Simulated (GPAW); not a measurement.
## AlNi3: relaxation of cell and atoms with PBEsol+D4

Crystal: AlNi3.

```
Ni Al
1.0
     0.00000    2.80189    2.80189
     2.80189    0.00000    2.80189
     2.80189    2.80189    0.00000
Ni Al
3 1
Direct
  0.75000 0.75000 0.75000
  0.00000 0.00000 0.00000
  0.25000 0.25000 0.25000
  0.50000 0.50000 0.50000
```

The cell comes from a database or a generator and needn't be the stable form of this composition.

* Program: GPAW 26.7.0
* Task: relaxation of cell and atoms
* Functional: PBEsol
* Dispersion: D4
* Potentials or basis: PAW data sets generated in the run's folder for this functional
* Cutoff: 600 eV
* Basis: pw
* k mesh: 6 × 6 × 6
* Occupations: fermi-dirac, width 0.05 eV
* Spin: collinear spin, ferromagnetic start
* Starting moments: [1.0, 1.0, 1.0, 0.0] μB
* Maxiter: 150
* Optimizer: BFGS
* Fmax: 0.02 eV/Å
* Max steps: 60
* Convergence: density=1e-05 forces=0.0001

| Property | Result |
| --- | --- |
| Relaxed volume | 10.89 Å³/atom |
| Relaxed cell | a = 3.949 Å, b = 3.949 Å, c = 3.949 Å, α = 60.00°, β = 60.00°, γ = 60.00° |
| Space group after relaxing (to 0.05 Å) | Fm-3m (No. 225) |
| Energy gained by relaxing | 0.7 meV/atom |
| Ionic steps | 3 |
| Pressure after relaxing | 0.0 GPa |
| Band gap on the k mesh | none (metal or under the smearing width) |
| Net moment | 0.00 μB per cell |
| Dispersion energy per atom | -0.269 eV |

The path:
```
step  energy change (eV)  largest force (eV/Å)  pressure (GPa)  volume (Å³)
   1              0.0000                0.0000           -2.09        43.99
   2             -0.0008                0.0000           -1.78        43.93
   3             -0.0029                0.0000            0.02        43.55
```

Final structure:
```yaml
crystal:
  lattice:
    - [0.00000, 2.79243, 2.79243]
    - [2.79243, 0.00000, 2.79243]
    - [2.79243, 2.79243, 0.00000]
  atoms:
    - { symbol: Ni, position: [0.75000, 0.75000, 0.75000] }
    - { symbol: Ni, position: [0.00000, 0.00000, 0.00000] }
    - { symbol: Ni, position: [0.25000, 0.25000, 0.25000] }
    - { symbol: Al, position: [0.50000, 0.50000, 0.50000] }
```

Levels at points of the mesh, in eV from the Fermi level:
Spin up:
```
           k point  band 21  band 22  band 23  band 24  band 25  band 26  band 27  band 28  band 29  band 30
(0.00, 0.00, 0.00)    -0.89    -0.52    -0.52    -0.49    -0.49     5.50     5.50     5.50     6.05     6.05
(0.50, 0.00, 0.00)    -1.75    -0.62    -0.62    -0.44    -0.44    -0.09     4.36     4.36     4.94     4.94
(0.50, 0.50, 0.00)    -1.28    -1.03    -0.73    -0.56    -0.33    -0.31    -0.31     0.01     4.37     4.87
(0.50, 0.50, 0.50)    -1.75    -0.62    -0.62    -0.44    -0.44    -0.09     4.36     4.36     4.94     4.94
```
Spin down:
```
           k point  band 22  band 23  band 24  band 25  band 26  band 27  band 28  band 29
(0.00, 0.00, 0.00)    -0.52    -0.52    -0.49    -0.49     5.50     5.50     5.50     6.05
(0.50, 0.00, 0.00)    -0.62    -0.62    -0.44    -0.44    -0.09     4.36     4.36     4.94
(0.50, 0.50, 0.00)    -1.03    -0.73    -0.56    -0.33    -0.31    -0.31     0.01     4.37
(0.50, 0.50, 0.50)    -0.62    -0.62    -0.44    -0.44    -0.09     4.36     4.36     4.94
```

It took 5.9 min on 1 thread of Arm Neoverse V1, on a shared host, peak memory 0.33 GiB.

Caveat: each step starts from the last one's moments, so a moment once lost doesn't come back; the stock nickel data set gives pressures a few GPa off other programs; the real-space grid changes only in steps as the cell moves; pairwise dispersion overbinds metals, which lowers pressure and volume.
